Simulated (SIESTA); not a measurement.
Tl:

```
Tl
1.0
     3.45600    0.00000    0.00000
    -1.72800    2.99298    0.00000
     0.00000    0.00000    5.52500
Tl
2
Direct
  0.66667 0.33333 0.75000
  0.33333 0.66667 0.25000
```

```yaml
Program: SIESTA 5.4.2
Task: relaxation of cell and atoms
Functional: BLYP
Potentials_or_basis: PseudoDojo 0.4 standard (PBE files)
Basis: TZTP (energy shift 0.02 Ry)
Grid_cutoff: 750 Ry
Energy_shift: 0.02 Ry
k_mesh: 7 × 7 × 4
Occupations: fermi-dirac, width 0.05 eV
Spin: no spin polarisation
```

At the start: pressure 5.6 GPa; volume 28.57 Å³/atom.

Question: Where does the relaxation end?

Answer: Over 11 steps the energy falls by 72.8 meV/atom and the volume is 33.87 Å³/atom (+18.5 %); space group P6_3/mmc (No. 194, to 0.05 Å).

The path:
| step | energy change (eV) | largest force (eV/Å) | pressure (GPa) | volume (Å³) |
| --- | --- | --- | --- | --- |
| 1 | 0.0000 | 0.0000 | 5.64 | 57.15 |
| 2 | -0.0099 | 0.0000 | 5.41 | 57.43 |
| 3 | -0.1426 | 0.0000 | 0.82 | 65.12 |
| 4 | -0.1472 | 0.0000 | 0.33 | 66.67 |
| 5 | -0.1473 | 0.0000 | 0.33 | 66.68 |
| 6 | -0.1475 | 0.0000 | 0.20 | 67.05 |
| 7 | -0.1473 | 0.0000 | 0.15 | 67.22 |
| 8 | -0.1468 | 0.0000 | 0.11 | 67.31 |
| 9 | -0.1454 | 0.0000 | 0.06 | 67.53 |
| 10 | -0.1460 | 0.0000 | -0.01 | 67.85 |
| 11 | -0.1456 | 0.0001 | 0.01 | 67.75 |

Final structure:
```
Tl
1.0
     3.66264   -0.00001    0.00000
    -1.83133    3.17194    0.00000
     0.00000    0.00000    5.83128
Tl
2
Direct
  0.66666 0.33334 0.75000
  0.33334 0.66666 0.25000
```

Caveat: semicore shells carry a single zeta, which can move pressures by several GPa and volumes by a few percent; the volume moved by over 15 %; the potentials were made for another functional, which shifts forces and pressure; the volume moved by +19 % from the deposited cell, more than functionals usually miss; the basis of atomic orbitals isn't converged, which shifts pressures, moduli and gaps.

The BLYP cell relaxation behind this (2 atoms in its input) took 7.5 min on one thread of Intel Xeon 6975P-C (Granite Rapids). Command: `siesta < Tl.fdf > Tl.out 2>&1`. The host was shared, so the time is rough.
